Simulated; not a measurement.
HfC:

```
CELL_PARAMETERS angstrom
0.00000 2.32500 2.32500
2.32500 0.00000 2.32500
2.32500 2.32500 0.00000
ATOMIC_POSITIONS crystal
Hf 0.50000 0.50000 0.50000
C 0.00000 0.00000 0.00000
```

Base run:

```yaml
Program: an electronic-structure code
Functional: PBEsol
Potentials_or_basis: all-electron LAPW, scalar-relativistic
Cutoff: 302 eV (chosen from the basis error)
Basis_error_allowed: 0.001 eV/atom
k_mesh: 10 × 10 × 10
Occupations: fermi-dirac, width 0.05 eV
Spin: no spin polarisation
```

Its results: pressure -6.5 GPa.

Problem. The run is repeated on the same cell with these changes: functional from PBEsol to r2SCAN. What comes out?

Solution. Pressure -1.4 GPa.

Of two timed runs behind this (inputs of 2 atoms), the shorter took 10 s of wall time and the longer 20 s, on one thread of Arm Neoverse V1 or Arm Neoverse V2. The hosts were shared, and the program was a development build.
